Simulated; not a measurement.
# RuTe2 (Te2Ru-type): one cell under locks on the spin (series 3)

What does it cost to force the spins of RuTe2 (Te2Ru-type) into other sizes and orders? Cell and atoms stay fixed.

Computed with an electronic-structure code (DFT PBEsol without U, plane waves, PAW, unless a step's input says otherwise).

## 1. Starting point

The structure is orthorhombic, space group Pnnm (No. 58). Conventional cell: a = 5.292 Å, b = 6.404 Å, c = 4.012 Å, α = 90.00°, β = 90.00°, γ = 90.00°. Te (site symmetry m) has 3 Ru at 2.62 to 2.64 Å and 1 Te at 2.86 Å as nearest neighbours. Ru (site symmetry 2/m) has 6 Te at 2.62 to 2.64 Å as nearest neighbours.

Structure file:

```
Te Ru
1.0
     5.29150    0.00000    0.00000
     0.00000    6.40430    0.00000
     0.00000    0.00000    4.01180
Te Ru
4 2
Direct
  0.21810 0.36760 0.00000
  0.78190 0.63240 0.00000
  0.71810 0.13240 0.50000
  0.28190 0.86760 0.50000
  0.00000 0.00000 0.00000
  0.50000 0.50000 0.50000
```

The runs: total moment locked, 6.00 μB per cell; no spin polarisation; total moment held at first, then free, 4.00 μB per cell; antiferromagnetic start, free; ferrimagnetic site moments held at first, then free.

An earlier series on this cell reached its lowest free state from «ferromagnetic start, free, default search», perhaps among other starts (it ended without moments).

## 2. Total moment locked, 6.00 μB per cell

The input, input.yaml:

```yaml
crystal:
  lattice:
    - [5.29150005, 0.0, 0.0]
    - [0.0, 6.40430006, 0.0]
    - [0.0, 0.0, 4.01180004]
  atoms:
    - { symbol: Te, position: [0.2181, 0.3676, 0.0] }
    - { symbol: Te, position: [0.7819, 0.6324, 0.0] }
    - { symbol: Te, position: [0.7181, 0.1324, 0.5] }
    - { symbol: Te, position: [0.2819, 0.8676, 0.5] }
    - { symbol: Ru, position: [0.0, 0.0, 0.0], spin: 3.0 }
    - { symbol: Ru, position: [0.5, 0.5, 0.5], spin: 3.0 }
basis:
  ecutwfc: 420
  ecutrho_ratio: 4
kpoints:
  mp_grid: { grid: [4, 3, 5] }
hamiltonian:
  xc: pbesol
scf:
  occupations: { method: gaussian, width: 0.05 }
  lower_state_search: "off"
  max_iter: 150
output:
  forces: true
  stress: true
  eigenvalues: true
  populations: true
  hubbard: { sites: [{ site: 4, l: d }, { site: 5, l: d }] }
magnetization:
  spin_polarized: true
  initial_magnetization: 6.0
  spin_locking: { lock_magnetization: hard }
```

The lock stays on to the end, so the result is a constrained state.

On the command line:

```sh
dft run input.yaml --threads 4 --pin off --max-ram 6144MiB --backend cpu --events-out ev --progress --plain --runs-dir out
```

What it wrote, cut to the lines that bear on the results:

```text
Warning: output.stress: scf.convergence.dr2_threshold = 1e-7 eV (the SCF's general default) is looser than the 6e-10 eV advised for a printed stress (1e-10 eV for each atom of the cell: 6). What an SCF threshold leaves in a stress goes as its square root, and in the free energy as the [...]
Warning: RAYON_NUM_THREADS=4 ignored (pool sized by the plan → 4); use --threads N
[...]
Pseudopotentials: kind: paw
Pseudopotential: Te, paw, valence charge 16, recommended cutoff 420 eV (normal), Te.paw
Pseudopotential: Ru, paw, valence charge 16, recommended cutoff 420 eV (normal), Ru.paw
Functional definition: PBEsol
[...]
Crystal: 6 atoms, lattice volume = 135.953 Å³
Basis set: ecut = 420 eV, 2665 PW (Γ), exchange–correlation on 72×90×54 points (8 copies of the dense FFT grid, shifted against one another)
Bands: 62, of which v1, the nominal top of the filled ones, is band 48 counted from 1 (47 counted from 0)
Symmetry: 8 space group operations
Space group: Pnnm (ITA 58), of the structure as read, at distance tolerance 5.1e-5 Å
Magnetic group: BNS 58.393 (UNI 491), of the structure as read, at distance tolerance 5.1e-5 Å
k-points: 18 of 60
[...]
Starting moments: Σ|m| = 6 μB on 2 of 6 sites
[...]
SCF iter   1: F=—  HF=-39235.647196 eV  |F-HF|=—  |Δ(HF+E_count)|=         —  Δρ=5.44e-2 (↑5.44e-2 ↓2.79e-2)  dr2=3.06e0  dr2_m=1.66e0  M=6.000 μB ∫|m|=6.000 μB  β_m=0.30  ethr=3.10e-3  ⟨swp⟩=7.3  Hψ=8939  notcnv=0  defer=16
[...]
spin=Collinear: Kerker preconditioning applied to the charge; magnetization (m = ρ↑ − ρ↓) channel mixes plain (no charge-response kernel on spin).
[...]
--- Forces (eV/Å), atoms counted from 1 ---
  atom   1  Te     0.48015926    -0.89425435    -0.00000000
  atom   2  Te    -0.48015926     0.89425435     0.00000000
  atom   3  Te     0.48015926     0.89425435    -0.00000000
  atom   4  Te    -0.48015926    -0.89425435     0.00000000
  atom   5  Ru     0.00000000     0.00000000     0.00000000
  atom   6  Ru     0.00000000     0.00000000    -0.00000000
[...]
--- Stress (GPa, compression-positive) ---
       16.206587       0.000000      -0.000000
        0.000000      14.835238       0.000000
       -0.000000       0.000000       6.239197
  P = ⅓ Tr σ = 12.4270 GPa (124.270 kbar)
--- Band table (eV; the first three rows and the last of 36) ---
[...]
--- Löwdin populations: 6 sites ---
  site symbol       q [e]    m [muB]
     0     Te     15.8850     0.5817
     1     Te     15.8850     0.5817
     2     Te     15.8850     0.5817
     3     Te     15.8850     0.5817
     4     Ru     15.9733     1.7589
     5     Ru     15.9733     1.7589
  spilling = 0.005347 (of n_electrons = 96.000000)
--- Occupation matrices: 2 shells (Löwdin-built; ε = 2.00e-2, provisional) ---
  Ru4 d_4D: site group C2h (2/m)
  Ru4 d_4D up     Tr n = 4.5438  λ = 0.812 0.837 0.961 0.963 0.971  [xy 0.44 Ag(1.00) | xz 0.74 Bg(1.00) | 3× x2-y2 0.26 Ag(0.67)]
  Ru4 d_4D dn     Tr n = 2.8180  λ = 0.403 0.526 0.548 0.661 0.681  [z2 0.83 Ag(1.00) | x2-y2 0.66 Ag(1.00) | xz 0.86 Bg(1.00) | yz 0.86 Bg(1.00) | xy 0.74 Ag(1.00)]
  Ru5 d_4D: site group C2h (2/m)
  Ru5 d_4D up     Tr n = 4.5438  λ = 0.812 0.837 0.961 0.963 0.971  [xy 0.44 Ag(1.00) | xz 0.74 Bg(1.00) | 3× x2-y2 0.26 Ag(0.67)]
  Ru5 d_4D dn     Tr n = 2.8180  λ = 0.403 0.526 0.548 0.661 0.681  [z2 0.83 Ag(1.00) | x2-y2 0.66 Ag(1.00) | xz 0.86 Bg(1.00) | yz 0.86 Bg(1.00) | xy 0.74 Ag(1.00)]
  Tr n, λ and their labels are of the run-group-symmetrised matrices; stabiliser: 8 of 16 elements of G0×{1,Θ} (closed), max defect 1.9e-15 at τ = 4.2e-3
```

Wall time 7.7 s (4 threads of Arm Neoverse V1, shared host); peak memory 0.66 GiB.

It ends with no gap, pressure 12.4 GPa, moments in spheres Te 0.27; Ru 1.65 μB, largest force component 0.89 eV/Å, 8 symmetry operations imposed.

How the shells are filled (orbitals counted by the eigenvalues of the occupation matrices):

| shell | channel | electrons | over 0.8 | 0.2 to 0.8 | under 0.2 |
| --- | --- | --- | --- | --- | --- |
| Ru 4d (atom 5) | up | 4.54 | 5 | 0 | 0 |
| Ru 4d (atom 5) | down | 2.82 | 0 | 5 | 0 |

## 3. No spin polarisation

Edit input.yaml of step 2 so:

```diff
@@ -10,4 +10,4 @@
     - { symbol: Te, position: [0.2819, 0.8676, 0.5] }
-    - { symbol: Ru, position: [0.0, 0.0, 0.0], spin: 3.0 }
-    - { symbol: Ru, position: [0.5, 0.5, 0.5], spin: 3.0 }
+    - { symbol: Ru, position: [0.0, 0.0, 0.0] }
+    - { symbol: Ru, position: [0.5, 0.5, 0.5] }
 basis:
@@ -29,5 +29 @@
   hubbard: { sites: [{ site: 4, l: d }, { site: 5, l: d }] }
-magnetization:
-  spin_polarized: true
-  initial_magnetization: 6.0
-  spin_locking: { lock_magnetization: hard }
```

On the command line:

```sh
dft run input.yaml --threads 4 --pin off --max-ram 6144MiB --backend cpu --events-out ev --progress --plain --runs-dir out
```

What it wrote, cut to the lines that bear on the results:

```text
Warning: RAYON_NUM_THREADS=4 ignored (pool sized by the plan → 4); use --threads N
[...]
Pseudopotentials: kind: paw
Pseudopotential: Te, paw, valence charge 16, recommended cutoff 420 eV (normal), Te.paw
Pseudopotential: Ru, paw, valence charge 16, recommended cutoff 420 eV (normal), Ru.paw
Functional definition: PBEsol
[...]
Crystal: 6 atoms, lattice volume = 135.953 Å³
Basis set: ecut = 420 eV, 2665 PW (Γ), exchange–correlation on 72×90×54 points (8 copies of the dense FFT grid, shifted against one another)
Bands: 58, of which v1, the nominal top of the filled ones, is band 48 counted from 1 (47 counted from 0)
Symmetry: 8 space group operations
Space group: Pnnm (ITA 58), of the structure as read, at distance tolerance 5.1e-5 Å
k-points: 18 of 60
[...]
SCF iter   1: F=—  HF=-39241.138530 eV  |F-HF|=—  |Δ(HF+E_count)|=         —  Δρ=7.41e-3  dr2=7.85e-2  ethr=1.77e-3  ⟨swp⟩=6.9  Hψ=3986  notcnv=0  defer=6
[...]
       -0.898982      -0.000000       0.000000
       -0.000000      -0.945567      -0.000000
        0.000000      -0.000000      -0.906832
  P = ⅓ Tr σ = -0.9171 GPa (-9.171 kbar)
--- Band table (eV; the first three rows and the last of 18) ---
[...]
--- Löwdin populations: 6 sites ---
  site symbol       q [e]
     0     Te     15.7555
     1     Te     15.7555
     2     Te     15.7555
     3     Te     15.7555
     4     Ru     16.2417
     5     Ru     16.2417
  spilling = 0.005150 (of n_electrons = 96.000000)
--- Occupation matrices: 2 shells (Löwdin-built; ε = 2.00e-2, provisional) ---
  Ru4 d_4D: site group C2h (2/m)
  Ru4 d_4D -      Tr n = 3.8218  λ = 0.565 0.610 0.855 0.863 0.929  [xz 0.78 Bg(1.00) | xy 0.53 Ag(1.00) | 2× yz 0.39 Ag(0.50) | z2 0.76 Ag(1.00)]
  Ru5 d_4D: site group C2h (2/m)
  Ru5 d_4D -      Tr n = 3.8218  λ = 0.565 0.610 0.855 0.863 0.929  [xz 0.78 Bg(1.00) | xy 0.53 Ag(1.00) | 2× yz 0.39 Ag(0.50) | z2 0.76 Ag(1.00)]
  Tr n, λ and their labels are of the run-group-symmetrised matrices; stabiliser: 16 of 16 elements of G0×{1,Θ} (closed), max defect 2.1e-15 at τ = 4.2e-3
```

Run time: 3.2 s. Hardware: 4 threads of Arm Neoverse V1, shared host; peak memory 0.54 GiB.

Result: a gap on the mesh of 0.64 eV, pressure -0.9 GPa, no moment over 0.05 μB in any sphere, largest force component 0.23 eV/Å, 8 symmetry operations imposed.

The shells' filling, with natural orbitals sorted by occupation:

| shell | channel | electrons | over 0.8 | 0.2 to 0.8 | under 0.2 |
| --- | --- | --- | --- | --- | --- |
| Ru 4d (atom 5) | each spin | 3.82 | 3 | 2 | 0 |

## 4. Total moment held at first, then free, 4.00 μB per cell

Edit input.yaml of step 3 so:

```diff
@@ -10,4 +10,4 @@
     - { symbol: Te, position: [0.2819, 0.8676, 0.5] }
-    - { symbol: Ru, position: [0.0, 0.0, 0.0] }
-    - { symbol: Ru, position: [0.5, 0.5, 0.5] }
+    - { symbol: Ru, position: [0.0, 0.0, 0.0], spin: 2.0 }
+    - { symbol: Ru, position: [0.5, 0.5, 0.5], spin: 2.0 }
 basis:
@@ -29 +29,5 @@
   hubbard: { sites: [{ site: 4, l: d }, { site: 5, l: d }] }
+magnetization:
+  spin_polarized: true
+  initial_magnetization: 4.0
+  spin_locking: { lock_magnetization: soft, n_iters: 12 }
```

The lock is temporary (n_iters 12) and is released on the way.

On the command line:

```sh
dft run input.yaml --threads 4 --pin off --max-ram 6144MiB --backend cpu --events-out ev --progress --plain --runs-dir out
```

What it wrote, cut to the lines that bear on the results:

```text
Warning: output.stress: scf.convergence.dr2_threshold = 1e-7 eV (the SCF's general default) is looser than the 6e-10 eV advised for a printed stress (1e-10 eV for each atom of the cell: 6). What an SCF threshold leaves in a stress goes as its square root, and in the free energy as the [...]
Warning: RAYON_NUM_THREADS=4 ignored (pool sized by the plan → 4); use --threads N
[...]
Pseudopotentials: kind: paw
Pseudopotential: Te, paw, valence charge 16, recommended cutoff 420 eV (normal), Te.paw
Pseudopotential: Ru, paw, valence charge 16, recommended cutoff 420 eV (normal), Ru.paw
Functional definition: PBEsol
[...]
Crystal: 6 atoms, lattice volume = 135.953 Å³
Basis set: ecut = 420 eV, 2665 PW (Γ), exchange–correlation on 72×90×54 points (8 copies of the dense FFT grid, shifted against one another)
Bands: 60, of which v1, the nominal top of the filled ones, is band 48 counted from 1 (47 counted from 0)
Symmetry: 8 space group operations
Space group: Pnnm (ITA 58), of the structure as read, at distance tolerance 5.1e-5 Å
Magnetic group: BNS 58.393 (UNI 491), of the structure as read, at distance tolerance 5.1e-5 Å
k-points: 18 of 60
[...]
WARN: the starting moments were not kept: the SCF closed with an absolute magnetisation of 1.2e-5 μB, where they sum to 4 μB in size (2 sites). That is at most 0.1 of that sum. Measured as dr2_m measures the in/out step, that magnetisation stands 1.0e-11 eV from none, at or under the [...]
       -0.000000      -0.945852      -0.000000
        0.000000      -0.000000      -0.906919
  P = ⅓ Tr σ = -0.9172 GPa (-9.172 kbar)
--- Band table (eV; the first three rows and the last of 36) ---
[...]
--- Löwdin populations: 6 sites ---
  site symbol       q [e]    m [muB]
     0     Te     15.7555    -0.0000
     1     Te     15.7555    -0.0000
     2     Te     15.7555    -0.0000
     3     Te     15.7555    -0.0000
     4     Ru     16.2417     0.0000
     5     Ru     16.2417     0.0000
  spilling = 0.005150 (of n_electrons = 96.000000)
--- Occupation matrices: 2 shells (Löwdin-built; ε = 2.00e-2, provisional) ---
  Ru4 d_4D: site group C2h (2/m)
  Ru4 d_4D up     Tr n = 3.8218  λ = 0.565 0.610 0.855 0.863 0.929  [xz 0.78 Bg(1.00) | xy 0.53 Ag(1.00) | 2× yz 0.39 Ag(0.50) | z2 0.76 Ag(1.00)]
  Ru4 d_4D dn     Tr n = 3.8218  λ = 0.565 0.610 0.855 0.863 0.929  [xz 0.78 Bg(1.00) | xy 0.53 Ag(1.00) | 2× yz 0.39 Ag(0.50) | z2 0.76 Ag(1.00)]
  Ru5 d_4D: site group C2h (2/m)
  Ru5 d_4D up     Tr n = 3.8218  λ = 0.565 0.610 0.855 0.863 0.929  [xz 0.78 Bg(1.00) | xy 0.53 Ag(1.00) | 2× yz 0.39 Ag(0.50) | z2 0.76 Ag(1.00)]
  Ru5 d_4D dn     Tr n = 3.8218  λ = 0.565 0.610 0.855 0.863 0.929  [xz 0.78 Bg(1.00) | xy 0.53 Ag(1.00) | 2× yz 0.39 Ag(0.50) | z2 0.76 Ag(1.00)]
  Tr n, λ and their labels are of the run-group-symmetrised matrices; stabiliser: 16 of 16 elements of G0×{1,Θ} (closed), max defect 2.0e-6 at τ = 4.2e-3
```

It took 14 s on 4 threads of Arm Neoverse V1, shared host; peak memory 0.62 GiB.

Result: a gap on the mesh of 0.64 eV, pressure -0.9 GPa, no moment over 0.05 μB in any sphere, largest force component 0.23 eV/Å, 8 symmetry operations imposed.

How the shells are filled (orbitals counted by the eigenvalues of the occupation matrices):

| shell | channel | electrons | over 0.8 | 0.2 to 0.8 | under 0.2 |
| --- | --- | --- | --- | --- | --- |
| Ru 4d (atom 5) | up | 3.82 | 3 | 2 | 0 |
| Ru 4d (atom 5) | down | 3.82 | 3 | 2 | 0 |

(Part 1 of 2 ends here.)
